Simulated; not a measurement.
The elements of this relaxed trial crystal are hidden behind letters.

```
lattice vectors (Å)
   3.4721    0.0000    0.0000
   0.0000    3.4721    0.0000
   0.0000    0.0000    6.1598
fractional positions
X 0.5000 0.5000 0.5000
Z 0.5000 0.5000 0.0000
Z 0.0000 0.0000 0.7721
Z 0.0000 0.0000 0.2279
```

Method: DFT PBE, scalar-relativistic, plane waves, PAW. Settings of the last relaxation (4-atom cell): 420 eV, 14×14×8 k points, Gaussian smearing of 0.10 eV, no spin polarisation.

| Quantity | Value |
| --- | --- |
| Space group | P4/mmm (No. 123) |
| Conventional cell | a = 3.472 Å, c = 6.160 Å |
| Volume per atom | 18.56 Å³ |
| Density | 5.68 g/cm³ |
| Energy over the elements | −0.30 eV/atom |
| Gap on the 14×14×8 mesh of the 4-atom cell | 0 eV (a metal) |

Energies are uncorrected and count from the elements' standard states at the same level.

Problem. X is a d-block element of period 4 and Z is a p-block element of period 4. Which elements are they?

Solution. X = Sc, Z = Ga, so the formula is ScGa3. Density times volume gives a mean mass of 5.68 × 18.56/1.6605 = 63.5 u per atom, and this set has 63.5 u. Among the elements that the hints allow, noble gases aside, only these give it. Sc is surrounded by 10 Ga at 2.97–3.08 Å and 4 Sc at 3.47 Å; around Ga on a site of symmetry 4/mmm lie 8 Ga at 2.83 Å, 2 Sc at 3.08 Å and 4 Ga at 3.47 Å; Ga on a site of symmetry 4mm has 5 Ga at 2.81–2.83 Å, 4 Sc at 2.97 Å and 5 Ga at 3.35–3.47 Å.

A structure relaxed within its symmetry needn't be a true minimum. Another cell of ScGa3 relaxed alike, in Pm-3m (a cell as deposited in COD), lies 195 meV/atom lower, so this cell isn't the stable form at this level.

Wall times with 4 atoms in the input, where recorded: PBE single point (2 runs), 4.3 to 14 s each; PBE cell relaxation (3 runs), 29 s to 2 min each. They ran on one thread of AMD EPYC 7R43 (Zen 3). Launch command: `dft run input.yaml --threads 1 --pin off --max-ram 2560MiB --backend cpu --events-out ev --progress --plain --runs-dir out`. This isn't a like-for-like benchmark. The hosts were shared, and the program was a development build.
